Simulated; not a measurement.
## ZrO2 under changes of volume

One of the cells (11.730 Å³/atom); the others are scaled copies at fixed shape and fractional positions:

```
Zr O
1.0
     5.14870    0.00000    0.00000
     0.00000    5.20230    0.00000
    -0.84776    0.00000    5.25516
Zr O
4 8
Direct
  0.27620 0.46030 0.70900
  0.72380 0.96030 0.79100
  0.72380 0.53970 0.29100
  0.27620 0.03970 0.20900
  0.06940 0.16850 0.84630
  0.93060 0.66850 0.65370
  0.93060 0.83150 0.15370
  0.06940 0.33150 0.34630
  0.44900 0.74410 0.97920
  0.55100 0.24410 0.52080
  0.55100 0.25590 0.02080
  0.44900 0.75590 0.47920
```

```yaml
Program: an electronic-structure code
Functional: revPBE
Dispersion: D3(BJ)
Potentials_or_basis: built-in PAW
Cutoff: "420 eV (not typed: the program's choice for these potentials)"
k_mesh: 5 × 5 × 5
Occupations: fermi-dirac, width 0.05 eV
Spin: no spin polarisation
```

| volume (Å³/atom) | energy over the lowest point (meV/atom) | pressure (GPa) | gap on the mesh (eV) | largest force (eV/Å) |
| --- | --- | --- | --- | --- |
| 11.026 | 39.39 | 17.6 | 3.97 | 0.457 |
| 11.261 | 18.12 | 11.5 | 3.89 | 0.319 |
| 11.495 | ? | ? | ? | ? |
| 11.730 | 0.00 | 1.2 | 3.73 | 0.156 |
| 11.965 | 1.56 | -3.2 | 3.66 | 0.191 |
| 12.199 | 9.28 | -7.2 | 3.59 | 0.272 |
| 12.434 | 22.51 | -10.8 | 3.52 | 0.362 |

Task: What does the run at 11.495 Å³/atom give?

Result: Energy over the lowest point 5.28 meV/atom; pressure 6.1 GPa; gap on the mesh 3.81 eV; largest force 0.209 eV/Å.

Worked out: A Birch-Murnaghan fit of order 3 (a polynomial in V^(-2/3)) to the other rows has its minimum at 11.79 Å³/atom with B0 = V·E''(V) = 228 GPa and B' = 4.2 at fixed shape and positions, which overstates the stiffness. It gives 5.30 meV/atom at 11.495 Å³/atom, against the run's 5.28, and -dE/dV = 6.1 GPa, against 6.1. A straight line through the other rows of the gap, of slope -3.75 eV per unit of ln V, gives 3.81 eV, against the run's 3.81.

Energies are extrapolated to zero smearing.

Caveats: odd divisions of the mesh miss points on the zone boundary, where band edges often lie, so the gap on the mesh can be too wide; the PAW data sets come from PBE, with cores solved anew for the run's functional, which leaves a small shift of forces and pressure.

A mesh can miss the band edges. Spin-orbit coupling on Zr is left out.

Run times: 7 timed runs behind this (revPBE+D3(BJ) single point; inputs of 12 atoms) needed 9.6 to 14 s of wall time each (median 11 s), on 2 threads of Arm Neoverse V1. Launch command: `dft run input.yaml --threads 2 --pin off --max-ram 5120MiB --backend cpu --events-out ev --progress --plain --runs-dir out`. The hosts were shared, so the times are rough. The program was a development build.
